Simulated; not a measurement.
AlP: strain energy, fitted

AlP, P6_3mc, a = 3.888 Å, c = 6.381 Å. This isn't the usual stable structure of the compound. The program: PBE, PAW, 420 eV, Γ-centred 9×9×4 mesh on 4 atoms, Gaussian smearing 0.02 eV; no spin polarisation. Series: uniaxial strain along a, with b, c and atoms relaxed; x is the strain in per cent. y is the free energy over the unstrained cell, V0 = 20.880 Å³/atom.

| x (%) | y (meV/atom) |
| --- | --- |
| -4.5 | 17.68 |
| -3.0 | 7.68 |
| -1.5 | 1.88 |
| 0.0 | 0.00 |
| 1.5 | ? |
| 3.0 | 6.92 |
| 4.5 | 15.20 |

Question: Fit y = c2 x² + c3 x³ to the other rows, turn c2 into a modulus, and predict the missing energy.

Answer: Least squares on the rows shown. y = 0.81175 x² − 0.013647 x³. In eV per unit strain² c2 is 8.117; this is Young's modulus along the axis (E = ½ Y V0 ε²): 2 × 8.117 × 160.2 / (20.880) = 125 GPa. At x = 1.5 the fit asked for gives 1.78 meV/atom. The run gave 1.77 meV/atom, so the fit is 0.01 meV/atom too high, within twice the rms miss on the fitted rows (0.009 meV/atom).

Cost: 14 of the runs behind this (inputs of 4 atoms) needed 4.2 s to 1.7 min of wall time each (median 38 s), on one thread of Arm Neoverse V1. The hosts were shared, so the times are rough. The program was a development build.
